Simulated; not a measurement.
**Hf: what the functional changes**

Aim: hold the geometry of Hf and change the functional (LDA, PBEsol, r²SCAN), with LAPW and PAW, to see how pressure and electronic structure move. Some runs scale the volume too.

Program: an electronic-structure code. Level of theory: DFT, scalar-relativistic, functionals as named in each step. These are calculated values, not measurements.

### Step 1. Starting point

The structure is cubic, space group Fm-3m (No. 225). The conventional cell has a = 4.440 Å, b = 4.440 Å, c = 4.440 Å, α = 90.00°, β = 90.00°, γ = 90.00°. Around Hf (site symmetry m-3m) lie 12 Hf at 3.14 Å.

Coordinates:

```
CELL_PARAMETERS angstrom
0.00000 2.22000 2.22000
2.22000 0.00000 2.22000
2.22000 2.22000 0.00000
ATOMIC_POSITIONS crystal
Hf 0.00000 0.00000 0.00000
```

### Step 2. LDA, LAPW

The input, input.yaml:

```yaml
crystal:
  lattice:
    - [0.0, 2.22, 2.22]
    - [2.22, 0.0, 2.22]
    - [2.22, 2.22, 0.0]
  atoms:
    - { symbol: Hf, position: [0.0, 0.0, 0.0] }
kpoints:
  mp_grid: { grid: [16, 16, 16] }
  band_path:
    path:
      - [0.0, 0.0, 0.0]
      - [0.5, 0.0, 0.5]
      - [0.625, 0.25, 0.625]
      - [0.375, 0.375, 0.75]
      - [0.0, 0.0, 0.0]
      - [0.5, 0.5, 0.5]
      - [0.5, 0.25, 0.75]
      - [0.5, 0.0, 0.5]
    npoints: 5
scf:
  occupations: { method: fermi_dirac, width: 0.03 }
hamiltonian:
  xc: lda
  pseudopotentials: { kind: all_electron, lapw: { basis_error: 0.00025 } }
output:
  forces: true
  stress: true
  eigenvalues: true
```

Started as:

```sh
> dft run input.yaml --threads 1 --pin off --max-ram 2048MiB --backend cpu --events-out ev --progress --plain --runs-dir out
```

The log of the run (excerpt; [...] marks lines left out):

```text
LAPW: plane waves up to 8.043 Å⁻¹, error target 2.5e-4 eV per atom; small_component_spin mean_spin; Hf in spheres of 1.570 Å, 36 of its electrons in bands, Dirac shells []
[...]
Pseudopotentials: kind: all_electron
Pseudopotential: Hf, LAPW, valence charge 36, Koelling and Harmon's equation, gaussian nucleus
Functional definition: SPW92
[...]
Crystal: 1 atoms, lattice volume = 21.882 Å³
Basis set: ecut = 246.48393877838961 eV, 181 PW (Γ), exchange–correlation at level 2
Bands: 22, of which v1, the nominal top of the filled ones, is band 18 counted from 1 (17 counted from 0)
Symmetry: 48 space group operations
Space group: Fm-3m (ITA 225), of the structure as read, at distance tolerance 2.8e-5 Å
k-points: 145 of 4096
[...]
SCF iter   1: F=—  HF=-410005.940161 eV  |F-HF|=—  |Δ(HF+E_count)|=         —  Δρ=1.77e-2  dr2=4.77e-2  ethr=1.32e-4  ⟨swp⟩=2.9  Hψ=20392  notcnv=0
[...]
the basis was enlarged: its passes take 351.5 KiB over the memory plan, 1 of 1 planned eigensolver slots
[...]
SCF iter   8: F=-410005.833335 eV  HF=-410005.833335 eV  |F-HF|=8.15e-9  |Δ(HF+E_count)|=   7.82e-8  Δρ=1.00e-5  dr2=2.07e-8  ethr=2.49e-9  ⟨swp⟩=2.0  Hψ=9584  notcnv=0
[...]
NSCF: frozen V_eff on 36 k-points
SCF converged after 8 iterations
Free energy (F): -410005.833335 eV
[...]
E sigma→0 (E₀):  -410005.830546 eV
Entropy (-TS):   -0.005577 eV (-5.577 meV/atom)
Fermi energy:    20.206066 eV
[...]
--- Forces (eV/Å), atoms counted from 1 ---
  atom   1  Hf    -0.00000000     0.00000000    -0.00000000
[...]
--- Stress (GPa, compression-positive) ---
       -5.744237      -0.000000      -0.000000
       -0.000000      -5.744237       0.000000
       -0.000000       0.000000      -5.744237
  P = ⅓ Tr σ = -5.7442 GPa (-57.442 kbar)
--- Band table (eV; the first three rows and the last of 145) ---
  k-point 0: bands = ["-180.5144", "-180.5144", "-180.5022", "-180.5022", "-180.5022", "-41.4534", "-9.7024", "-9.7024", "-9.7024", "8.5337", "8.5567", "8.5567", "8.5567", "8.6346", "8.6346", "8.6346", "12.9524", "21.5338", "21.5338", "21.5338", "24.3600", "24.3600"]
[...]
```

Wall time 24 s (1 thread of Arm Neoverse V1, shared host); peak memory 0.39 GiB.

Read from it: pressure -5.74 GPa; no gap.

### Step 3. LDA, PAW

input.yaml: that of step 2 with these lines changed.

```diff
@@ -24,3 +24,3 @@
   xc: lda
-  pseudopotentials: { kind: all_electron, lapw: { basis_error: 0.00025 } }
+  pseudopotentials: { kind: paw }
 output:
@@ -29 +29,2 @@
   eigenvalues: true
+  efg: { contact_densities: true }
```

Started as:

```sh
> dft run input.yaml --threads 1 --pin off --max-ram 2048MiB --backend cpu --events-out ev --progress --plain --runs-dir out
```

The log of the run (excerpt; [...] marks lines left out):

```text
Hf: output.efg is read without spin–orbit coupling, which moves field gradients at and beside such atoms by some per cent and up to a factor of two; PAW files take it under magnetization.noncollinear and magnetization.spin_orbit
[...]
Pseudopotentials: kind: paw
Pseudopotential: Hf, paw, valence charge 26, recommended cutoff 420 eV (normal)
[... 1 set-up line as earlier in the session ...]
[...]
Crystal: 1 atoms, lattice volume = 21.882 Å³
Basis set: ecut = 420 eV, 411 PW (Γ)
Bands: 17, of which v1, the nominal top of the filled ones, is band 13 counted from 1 (12 counted from 0)
[... 2 set-up lines as earlier in the session ...]
k-points: 145 of 4096
[...]
SCF iter   1: F=—  HF=-15476.772998 eV  |F-HF|=—  |Δ(HF+E_count)|=         —  Δρ=4.24e-3  dr2=1.63e-3  ethr=1.77e-3  ⟨swp⟩=5.4  Hψ=10667  notcnv=0
[...]
SCF converged after 6 iterations
Free energy (F): -15476.772814 eV
[...]
E sigma→0 (E₀):  -15476.770027 eV
Entropy (-TS):   -0.005573 eV (-5.573 meV/atom)
Fermi energy:    19.878186 eV
[...]
--- Forces (eV/Å), atoms counted from 1 ---
  atom   1  Hf    -0.00000000    -0.00000000     0.00000000
[...]
--- Stress (GPa, compression-positive) ---
       -5.775818       0.000000       0.000000
       -0.000000      -5.775818      -0.000000
        0.000000      -0.000000      -5.775818
  P = ⅓ Tr σ = -5.7758 GPa (-57.758 kbar)
--- PAW observables at the nuclei: V_zz in 10²¹ V/m², potentials from the cell's mean, atoms counted from 1 ---
  atom   1  Hf V_zz =    -0.000000   η = 0.0000   by run symmetry: forbidden
            electrostatic potential = -14184.277494 V   contact ρ = 7500284.407581 e/Å³
--- Band table (eV; the first three rows and the last of 145) ---
  k-point 0: bands = ["-41.7838", "-10.0329", "-10.0329", "-10.0329", "8.2010", "8.2238", "8.2238", "8.2238", "8.3017", "8.3017", "8.3017", "12.6250", "21.2068", "21.2068", "21.2068", "24.0321", "24.0321"]
[...]
```

It took 6.8 s on 1 thread of Arm Neoverse V1, shared host; peak memory 0.38 GiB.

Result: pressure -5.78 GPa; no gap.

### Step 4. PBEsol, LAPW

input.yaml: that of step 3 with these lines changed.

```diff
@@ -23,4 +23,4 @@
 hamiltonian:
-  xc: lda
-  pseudopotentials: { kind: paw }
+  xc: pbesol
+  pseudopotentials: { kind: all_electron, lapw: { basis_error: 0.00025 } }
 output:
@@ -29,2 +29 @@
   eigenvalues: true
-  efg: { contact_densities: true }
```

Started as:

```sh
> dft run input.yaml --threads 1 --pin off --max-ram 2048MiB --backend cpu --events-out ev --progress --plain --runs-dir out
```

The log of the run (excerpt; [...] marks lines left out):

```text
LAPW: plane waves up to 8.041 Å⁻¹, error target 2.5e-4 eV per atom; small_component_spin mean_spin; Hf in spheres of 1.570 Å, 36 of its electrons in bands, Dirac shells []
[...]
[... 2 set-up lines as earlier in the session ...]
Functional definition: PBEsol
[...]
Crystal: 1 atoms, lattice volume = 21.882 Å³
Basis set: ecut = 246.34976157544324 eV, 181 PW (Γ), exchange–correlation at level 2
Bands: 22, of which v1, the nominal top of the filled ones, is band 18 counted from 1 (17 counted from 0)
[... 2 set-up lines as earlier in the session ...]
k-points: 145 of 4096
[...]
SCF iter   1: F=—  HF=-410126.972629 eV  |F-HF|=—  |Δ(HF+E_count)|=         —  Δρ=1.86e-2  dr2=5.37e-2  ethr=1.48e-4  ⟨swp⟩=2.9  Hψ=20349  notcnv=0
[...]
the basis was enlarged: its passes take 496.0 KiB over the memory plan, 1 of 1 planned eigensolver slots
[...]
SCF iter   8: F=-410126.861246 eV  HF=-410126.861246 eV  |F-HF|=1.38e-8  |Δ(HF+E_count)|=   8.24e-8  Δρ=9.44e-6  dr2=1.76e-8  ethr=2.75e-9  ⟨swp⟩=2.0  Hψ=9583  notcnv=0
[...]
NSCF: frozen V_eff on 36 k-points
SCF converged after 8 iterations
Free energy (F): -410126.861246 eV
[...]
E sigma→0 (E₀):  -410126.858369 eV
Entropy (-TS):   -0.005754 eV (-5.754 meV/atom)
Fermi energy:    20.376139 eV
[...]
--- Forces (eV/Å), atoms counted from 1 ---
  atom   1  Hf    -0.00000000     0.00000000     0.00000000
[...]
--- Stress (GPa, compression-positive) ---
       -1.595762      -0.000000       0.000000
       -0.000000      -1.595762      -0.000000
        0.000000      -0.000000      -1.595762
  P = ⅓ Tr σ = -1.5958 GPa (-15.958 kbar)
--- Band table (eV; the first three rows and the last of 145) ---
[... band rows left out ...]
[...]
```

Wall time 24 s (1 thread of Arm Neoverse V1, shared host); peak memory 0.4 GiB.

In short: pressure -1.60 GPa; no gap.

### Step 5. PBEsol, PAW

input.yaml: that of step 4 with these lines changed.

```diff
@@ -24,3 +24,3 @@
   xc: pbesol
-  pseudopotentials: { kind: all_electron, lapw: { basis_error: 0.00025 } }
+  pseudopotentials: { kind: paw }
 output:
@@ -29 +29,6 @@
   eigenvalues: true
+  efg: { contact_densities: true }
+  write_density: true
+  write_potential: true
+  elf: true
+  volumetric_format: npy
```

Started as:

```sh
> dft run input.yaml --threads 1 --pin off --max-ram 2048MiB --backend cpu --events-out ev --progress --plain --runs-dir out
```

The log of the run (excerpt; [...] marks lines left out):

```text
Hf: output.efg is read without spin–orbit coupling, which moves field gradients at and beside such atoms by some per cent and up to a factor of two; PAW files take it under magnetization.noncollinear and magnetization.spin_orbit
[...]
[... 3 set-up lines as earlier in the session ...]
[...]
Crystal: 1 atoms, lattice volume = 21.882 Å³
Basis set: ecut = 420 eV, 411 PW (Γ), exchange–correlation on 48×48×48 points (8 copies of the dense FFT grid, shifted against one another)
Bands: 17, of which v1, the nominal top of the filled ones, is band 13 counted from 1 (12 counted from 0)
[... 2 set-up lines as earlier in the session ...]
k-points: 145 of 4096
[...]
SCF converged after 6 iterations
Free energy (F): -15597.954790 eV
[...]
E sigma→0 (E₀):  -15597.951916 eV
Entropy (-TS):   -0.005748 eV (-5.748 meV/atom)
Fermi energy:    20.049448 eV
[...]
--- Forces (eV/Å), atoms counted from 1 ---
  atom   1  Hf    -0.00000000    -0.00000000     0.00000000
[...]
--- Stress (GPa, compression-positive) ---
       -1.623857      -0.000000      -0.000000
        0.000000      -1.623857      -0.000000
        0.000000       0.000000      -1.623857
  P = ⅓ Tr σ = -1.6239 GPa (-16.239 kbar)
--- PAW observables at the nuclei: V_zz in 10²¹ V/m², potentials from the cell's mean, atoms counted from 1 ---
  atom   1  Hf V_zz =    -0.000000   η = 0.0000   by run symmetry: forbidden
            electrostatic potential = -14184.056464 V   contact ρ = 7519148.809314 e/Å³
--- Band table (eV; the first three rows and the last of 145) ---
  k-point 0: bands = ["-41.5794", "-9.8301", "-9.8301", "-9.8301", "8.4510", "8.4744", "8.4744", "8.4744", "8.5526", "8.5526", "8.5526", "12.7678", "21.4377", "21.4377", "21.4377", "24.3008", "24.3008"]
[...]
```

It took 6.6 s on 1 thread of Arm Neoverse V1, shared host; peak memory 0.38 GiB.

This run gives: pressure -1.62 GPa; no gap.

### Step 6. PBEsol, LAPW, volume × 1.04

The input, input.yaml:

```yaml
crystal:
  lattice:
    - [0.0, 2.2492138765, 2.2492138765]
    - [2.2492138765, 0.0, 2.2492138765]
    - [2.2492138765, 2.2492138765, 0.0]
  atoms:
    - { symbol: Hf, position: [0.0, 0.0, 0.0] }
kpoints:
  mp_grid: { grid: [16, 16, 16] }
scf:
  occupations: { method: fermi_dirac, width: 0.03 }
hamiltonian:
  xc: pbesol
  pseudopotentials: { kind: all_electron, lapw: { basis_error: 0.00025 } }
output:
  forces: true
  stress: true
  eigenvalues: true
```

Started as:

```sh
> dft run input.yaml --threads 1 --pin off --max-ram 2048MiB --backend cpu --events-out ev --progress --plain --runs-dir out
```

The log of the run (excerpt; [...] marks lines left out):

```text
LAPW: plane waves up to 7.907 Å⁻¹, error target 2.5e-4 eV per atom; small_component_spin mean_spin; Hf in spheres of 1.590 Å, 36 of its electrons in bands, Dirac shells []
[...]
[... 3 set-up lines as earlier in the session ...]
[...]
Crystal: 1 atoms, lattice volume = 22.757 Å³
Basis set: ecut = 238.1844795345092 eV, 181 PW (Γ), exchange–correlation at level 2
Bands: 22, of which v1, the nominal top of the filled ones, is band 18 counted from 1 (17 counted from 0)
[... 2 set-up lines as earlier in the session ...]
k-points: 145 of 4096
[...]
SCF iter   1: F=—  HF=-410126.958251 eV  |F-HF|=—  |Δ(HF+E_count)|=         —  Δρ=1.87e-2  dr2=5.76e-2  ethr=1.59e-4  ⟨swp⟩=2.9  Hψ=20326  notcnv=0
[...]
the basis was enlarged: its passes take 496.0 KiB over the memory plan, 1 of 1 planned eigensolver slots
[...]
SCF iter   8: F=-410126.842145 eV  HF=-410126.842145 eV  |F-HF|=1.47e-8  |Δ(HF+E_count)|=   9.28e-8  Δρ=9.92e-6  dr2=2.06e-8  ethr=3.48e-9  ⟨swp⟩=2.0  Hψ=9585  notcnv=0
[...]
SCF converged after 8 iterations
Free energy (F): -410126.842145 eV
[...]
E sigma→0 (E₀):  -410126.839087 eV
Entropy (-TS):   -0.006116 eV (-6.116 meV/atom)
Fermi energy:    19.506109 eV
[...]
--- Forces (eV/Å), atoms counted from 1 ---
  atom   1  Hf    -0.00000000     0.00000000     0.00000000
[...]
--- Stress (GPa, compression-positive) ---
       -5.279436       0.000000      -0.000000
        0.000000      -5.279436      -0.000000
       -0.000000      -0.000000      -5.279436
  P = ⅓ Tr σ = -5.2794 GPa (-52.794 kbar)
--- Band table (eV; the first three rows and the last of 145) ---
[... band rows left out ...]
[...]
```

Wall time 22 s (1 thread of Arm Neoverse V1, shared host); peak memory 0.4 GiB.

Result: pressure -5.28 GPa; no gap.

(Part 1 of 2 ends here.)
